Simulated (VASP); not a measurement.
# Al2O3 (R-3) in VASP: single point with PBEsol

Aim: the single point of Al2O3 with PBEsol.

Program: VASP 6.6.1. These are calculated values, not measurements. Logs are shortened: lines on timing, memory, paths and dates and some standing lists are left out, and cuts for length are marked.

## 1. The crystal as given

Symmetry: R-3, No. 148, trigonal system. Conventional cell: a = 4.798 Å, b = 4.798 Å, c = 13.388 Å, α = 90.00°, β = 90.00°, γ = 120.00°. Al (site symmetry -3) is surrounded by 6 O at 1.91 Å. Around Al (site symmetry -3) lie 6 O at 1.92 Å. Al (site symmetry 3) is surrounded by 6 O at 1.83 to 2.00 Å. O (site symmetry 1) has 4 Al at 1.83 to 2.00 Å as nearest neighbours.

Measurements of this composition are mostly on another form, of space group No. 167.

## 2. Single point, PBEsol

Input file INCAR:

```
SYSTEM = Al2O3
PREC = Accurate
ENCUT = 520
EDIFF = 1E-6
ISMEAR = 0
SIGMA = 0.01
LREAL = .FALSE.
LASPH = .TRUE.
NELM = 100
ALGO = Fast
ISIF = 2
LWAVE = .FALSE.
LCHARG = .FALSE.
GGA = PS
NBANDS = 35
```

Input file KPOINTS:

```
regular mesh
0
G
  4 4 4
  0 0 0
```

Input file POSCAR:

```
Al2O3
1.0
    2.3988000000      1.3849480000      4.4627090000
   -2.3988000000      1.3849480000      4.4627090000
    0.0000000000     -2.7698960000      4.4627090000
Al O
4 6
Direct
    0.0000000000      0.0000000000      0.0000000000
    0.5000000000      0.5000000000      0.5000000000
    0.6931980000      0.6931980000      0.6931980000
    0.3068020000      0.3068020000      0.3068020000
    0.3960380000      0.1079730000      0.7203610000
    0.8920270000      0.2796390000      0.6039620000
    0.2796390000      0.6039620000      0.8920270000
    0.7203610000      0.3960380000      0.1079730000
    0.1079730000      0.7203610000      0.3960380000
    0.6039620000      0.8920270000      0.2796390000
```

Potentials or basis: VASP PAW PBE potentials, release 64 (Al, O).

On the command line:

```
$ cat potpaw_PBE.64/Al/POTCAR potpaw_PBE.64/O/POTCAR > POTCAR
$ mpirun -np 1 vasp_std > vasp.out
```

OUTCAR:

```text
SYSTEM = Al2O3
   PREC = Accurate
   ENCUT = 520
   EDIFF = 1E-6
   ISMEAR = 0
   LREAL = .FALSE.
   LASPH = .TRUE.
   NELM = 100
   ISIF = 2
   GGA = PS

 ion  position               nearest neighbor table
   1  0.000  0.000  0.000-   7 1.91   8 1.91   6 1.91   9 1.91   5 1.91  10 1.91   3 2.79   3 2.79
                             4 2.79   4 2.79   3 2.79   4 2.79
   2  0.500  0.500  0.500-   6 1.92   9 1.92   8 1.92   7 1.92   5 1.92  10 1.92   3 2.59   4 2.59
                             4 3.35   4 3.35   3 3.35   3 3.35   4 3.35   3 3.35
   3  0.693  0.693  0.693-   5 1.83   9 1.83   8 1.83   6 2.00   7 2.00  10 2.00   2 2.59   1 2.79
                             1 2.79   1 2.79   4 2.86   4 2.86   4 2.86   2 3.35   2 3.35   2 3.35
   4  0.307  0.307  0.307-  10 1.83   6 1.83   7 1.83   9 2.00   8 2.00   5 2.00   2 2.59   1 2.79
                             1 2.79   1 2.79   3 2.86   3 2.86   3 2.86   2 3.35   2 3.35   2 3.35
   5  0.396  0.108  0.720-   3 1.83   1 1.91   2 1.92   4 2.00
   6  0.892  0.280  0.604-   4 1.83   1 1.91   2 1.92   3 2.00
   7  0.280  0.604  0.892-   4 1.83   1 1.91   2 1.92   3 2.00
   8  0.720  0.396  0.108-   3 1.83   1 1.91   2 1.92   4 2.00
   9  0.108  0.720  0.396-   3 1.83   1 1.91   2 1.92   4 2.00
  10  0.604  0.892  0.280-   4 1.83   1 1.91   2 1.92   3 2.00

  LATTYP: Found a trigonal (rhomboedric) cell.
 ALAT       =     5.2524369602
 COS(alpha) =     0.5828459646

  Lattice vectors:

 A1 = (   2.3988000000,   1.3849480000,   4.4627090000)
 A2 = (  -2.3988000000,   1.3849480000,   4.4627090000)
 A3 = (   0.0000000000,  -2.7698960000,   4.4627090000)

Analysis of symmetry for initial positions (statically):
=====================================================================
 Subroutine PRICEL returns:
 Original cell was already a primitive cell.

 Routine SETGRP: Setting up the symmetry group for a
 trigonal (rhombohedral) supercell.

 Subroutine GETGRP returns: Found  6 space group operations
 (whereof  6 operations were pure point group operations)
 out of a pool of 12 trial point group operations.

The static configuration has the point symmetry S_6 .

Analysis of symmetry for dynamics (positions and initial velocities):
=====================================================================
 Subroutine PRICEL returns:
 Original cell was already a primitive cell.

 Routine SETGRP: Setting up the symmetry group for a
 trigonal (rhombohedral) supercell.

 Subroutine GETGRP returns: Found  6 space group operations
 (whereof  6 operations were pure point group operations)
 out of a pool of 12 trial point group operations.

The dynamic configuration has the point symmetry S_6 .

 Subroutine INISYM returns: Found  6 space group operations
 (whereof  6 operations are pure point group operations),
 and found     1 'primitive' translations

----------------------------------------------------------------------------------------

                                     Primitive cell

  volume of cell :      88.9564

  direct lattice vectors                    reciprocal lattice vectors
     2.398800000  1.384948000  4.462709000     0.208437552  0.120341462  0.074693047
    -2.398800000  1.384948000  4.462709000    -0.208437552  0.120341462  0.074693047
     0.000000000 -2.769896000  4.462709000     0.000000000 -0.240682923  0.074693047

  length of vectors
     5.252436960  5.252436960  5.252437098     0.252006611  0.252006611  0.252006589

  position of ions in fractional coordinates (direct lattice)
     0.000000000  0.000000000  0.000000000
     0.500000000  0.500000000  0.500000000
     0.693198000  0.693198000  0.693198000
     0.306802000  0.306802000  0.306802000
     0.396038000  0.107973000  0.720361000
     0.892027000  0.279639000  0.603962000
     0.279639000  0.603962000  0.892027000
     0.720361000  0.396038000  0.107973000
     0.107973000  0.720361000  0.396038000
     0.603962000  0.892027000  0.279639000

  ion indices of the primitive-cell ions
   primitive index   ion index
                 1           1
                 2           2
                 3           3
                 4           4
                 5           5
                 6           6
                 7           7
                 8           8
                 9           9
                10          10

----------------------------------------------------------------------------------------

 KPOINTS: regular mesh

Automatic generation of k-mesh.
 Grid dimensions read from file:
 generate k-points for:    4    4    4

 Generating k-lattice:

  Cartesian coordinates                     Fractional coordinates (reciprocal lattice)
     0.052109388  0.030085365  0.018673262     0.250000000  0.000000000 -0.000000000
    -0.052109388  0.030085365  0.018673262     0.000000000  0.250000000 -0.000000000
     0.000000000 -0.060170731  0.018673262    -0.000000000 -0.000000000  0.250000000

  Length of vectors
     0.063001653  0.063001653  0.063001647

  Shift w.r.t. Gamma in fractional coordinates (k-lattice)
     0.000000000  0.000000000  0.000000000

 Subroutine IBZKPT returns following result:
 ===========================================

 Found     14 irreducible k-points:

 Following reciprocal coordinates:
            Coordinates               Weight
  0.000000  0.000000  0.000000      1.000000
  0.250000 -0.000000  0.000000      6.000000
  0.500000 -0.000000  0.000000      3.000000
  0.250000  0.250000  0.000000      6.000000
  0.500000  0.250000  0.000000      6.000000
  0.500000 -0.000000 -0.250000      6.000000
 -0.250000  0.250000  0.000000      6.000000
  0.500000  0.500000  0.000000      3.000000
  0.250000  0.250000  0.250000      2.000000
  0.500000  0.250000  0.250000      6.000000
 -0.250000  0.250000  0.250000      6.000000
  0.500000  0.500000  0.250000      6.000000
 -0.250000  0.500000  0.250000      6.000000
  0.500000  0.500000  0.500000      1.000000
   k-points           NKPTS =     14   k-points in BZ     NKDIM =     14   number of bands    NBANDS=     35
   number of dos      NEDOS =    301   number of ions     NIONS =     10
   total plane-waves  NPLWV =  64000
   dimension x,y,z NGX =    40 NGY =   40 NGZ =   40
   dimension x,y,z NGXF=    80 NGYF=   80 NGZF=   80
   ions per type =               4   6
   NGX,Y,Z   is equivalent  to a cutoff of  12.66, 12.66, 12.66 a.u.
   NGXF,Y,Z  is equivalent  to a cutoff of  25.32, 25.32, 25.32 a.u.
 SYSTEM =  Al2O3
   PREC   = accura    normal or accurate (medium, high low for compatibility)
   ISTART =      0    job   : 0-new  1-cont  2-samecut
   ICHARG =      2    charge: 1-file 2-atom 10-const
   ISPIN  =      1    spin polarized calculation?
   LNONCOLLINEAR =      F non collinear calculations
   LSORBIT =      F    spin-orbit coupling
   LASPH  =      T    aspherical Exc in radial PAW
   ENCUT  =  520.0 eV  38.22 Ry    6.18 a.u.   9.77  9.77  9.77*2*pi/ulx,y,z
   NELM   =    100;   NELMIN=  2; NELMDL= -5     # of ELM steps
   EDIFF  = 0.1E-05   stopping-criterion for ELM
   LREAL  =      F    real-space projection
   EDIFFG = 0.1E-04   stopping-criterion for IOM
   NSW    =      0    number of steps for IOM
   IBRION =     -1    ionic relax: 0-MD 1-quasi-New 2-CG
   NFREE  =      0    steps in history (QN), initial steepest desc. (CG)
   ISIF   =      2    stress and relaxation
   ISYM   =      2    0-nonsym 1-usesym 2-fastsym
   POTIM  = 0.5000    time-step for ionic-motion
   TEBEG  =    0.0;   TEEND  =   0.0 temperature during run
   PSTRESS=    0.0 pullay stress
   NELECT =      48.0000    total number of electrons
   NUPDOWN=      -1.0000    fix difference up-down
   EMIN   =  10.00;   EMAX   =-10.00  energy-range for DOS
   EFERMI =   0.00;   METHOD = LEGACY
   ISMEAR =     0;   SIGMA  =   0.01  broadening in eV -4-tet -1-fermi 0-gaus
   EFERMI_NEDOS =   21; number of points for ismear=-14 and -15
   IALGO  =     68    algorithm
   IMIX   =      4    mixing-type and parameters
     AMIX     =   0.40;   BMIX     =  1.00
     AMIX_MAG =   1.60;   BMIX_MAG =  1.00
  volume/ion in A,a.u.               =       8.90        60.03
  Fermi-wavevector in a.u.,A,eV,Ry     =   1.332793  2.518614 24.168546  1.776338
  Thomas-Fermi vector in A             =   2.461701
   LORBIT       =      0    0 simple, 1 ext, 2 COOP (PROOUT), +10 PAW based schemes
   GGA     = PS    functional components
   LHFCALC =     F    Hartree Fock is set to
   AEXX    =    0.0000 exact exchange contribution
   IVDW    =     0    specifies the selected vdW correction
   LEPSILON=     F    determine dielectric tensor
   LRPA    =     F    only Hartree local field effects (RPA)
 non-spin polarized calculation
 RMM-DIIS sequential band-by-band and
 Gauss-broadening in eV      SIGMA  =   0.01
  energy-cutoff  :      520.00
  volume of cell :       88.96
 maximum number of plane-waves:      2406
   NGX = 19   NGY = 19   NGZ = 19

 number of electron      47.9999997 magnetization

 Free energy of the ion-electron system (eV)
  ---------------------------------------------------
  ext. energy  EPLUGINS =         0.00000000
  ---------------------------------------------------
  free energy    TOTEN  =       -77.91265586 eV

  energy without entropy =      -77.91265586  energy(sigma->0) =      -77.91265586

 E-fermi :   5.3972     XC(G=0): -11.5933

 val. band max:        5.3328375387   @ k =   0.2500   0.2500   0.2500
 cond. band min:      11.3098201538   @ k =   0.0000   0.0000   0.0000
 fundamental gap:      5.9769826151
 Fermi energy:         5.3972479959

 k-point     1 :       0.0000    0.0000    0.0000
  band No.  band energies     occupation
      1     -13.8511      2.00000
      2     -11.4132      2.00000
      3     -11.0628      2.00000
      4     -11.0628      2.00000
      5     -11.0497      2.00000
      6     -11.0497      2.00000
[... 27 lines left out ...]
     34      18.4580      0.00000
     35      19.6146      0.00000
[... 463 lines left out ...]
      5     -10.9835      2.00000
      6     -10.9835      2.00000
[... 27 lines left out ...]
     34      18.0394      0.00000
     35      18.4069      0.00000

------------------------ aborting loop because EDIFF is reached ----------------------------------------

  FORCE on cell =-STRESS in cart. coord.  units (eV):
  Direction    XX          YY          ZZ          XY          YZ          ZX
  --------------------------------------------------------------------------------------
  -------------------------------------------------------------------------------------
  Total        1.6554602      1.6554606      1.5849915     -0.0000000      0.0000000     -0.0000000
  in kB       29.8161798     29.8161873     28.5469823     -0.0000006      0.0000000     -0.0000000
  external PRESSURE =      29.3931164 kB  Pullay stress =       0.0000000 kB

 VOLUME and BASIS-vectors are now :
 -----------------------------------------------------------------------------
  energy-cutoff  :      520.00
  volume of cell :       88.96
      direct lattice vectors                 reciprocal lattice vectors
     2.398800000  1.384948000  4.462709000     0.208437552  0.120341462  0.074693047
    -2.398800000  1.384948000  4.462709000    -0.208437552  0.120341462  0.074693047
     0.000000000 -2.769896000  4.462709000     0.000000000 -0.240682923  0.074693047

 POSITION                                       TOTAL-FORCE (eV/Angst)
 -----------------------------------------------------------------------------------
      0.00000      0.00000      0.00000        -0.000000      0.000000      0.000000
      0.00000      0.00000      6.69406        -0.000000      0.000000      0.000000
      0.00000      0.00000      9.28062        -0.000000      0.000000      0.021556
      0.00000      0.00000      4.10750        -0.000000      0.000000     -0.021556
      0.69101     -1.29730      5.46402        -0.065903     -0.032980      0.138507
      1.46900     -0.05022      7.92411        -0.004390     -0.073563     -0.138507
     -0.77799     -1.24708      7.92411        -0.061513      0.040583     -0.138507
      0.77799      1.24708      5.46402         0.061513     -0.040583      0.138507
     -1.46900      0.05022      5.46402         0.004390      0.073563      0.138507
     -0.69101      1.29730      7.92411         0.065903      0.032980     -0.138507
 -----------------------------------------------------------------------------------
    total drift:                               -0.000000      0.000000     -0.000000

  FREE ENERGIE OF THE ION-ELECTRON SYSTEM (eV)
  ---------------------------------------------------
  free  energy   TOTEN  =       -77.9126558596 eV

  energy  without entropy=      -77.9126558596  energy(sigma->0) =      -77.91265586
```

Run time: 35 s. Hardware: 1 thread of AMD EPYC 9R45 (Zen 5), shared host; peak memory 0.21 GiB.

What came out:

```
Free energy            : -77.9127 eV
Pressure               : 2.9 GPa
Largest force          : 0.157 eV/Å
Band gap on the k mesh : 5.98 eV, indirect (least direct gap 5.99 eV)
```

Forces in eV/Å, atoms in the order of the input:
```
Al   0.000  0.000  0.000
Al   0.000  0.000  0.000
Al   0.000  0.000  0.022
Al   0.000  0.000 -0.022
O   -0.066 -0.033  0.139
O   -0.004 -0.074 -0.139
O   -0.062  0.041 -0.139
O    0.062 -0.041  0.139
O    0.004  0.074  0.139
O    0.066  0.033 -0.139
```

Caveat: the PAW data sets were made with another functional, which shifts forces and pressure a little. As with any semilocal functional, this PBEsol gap is likely too small.
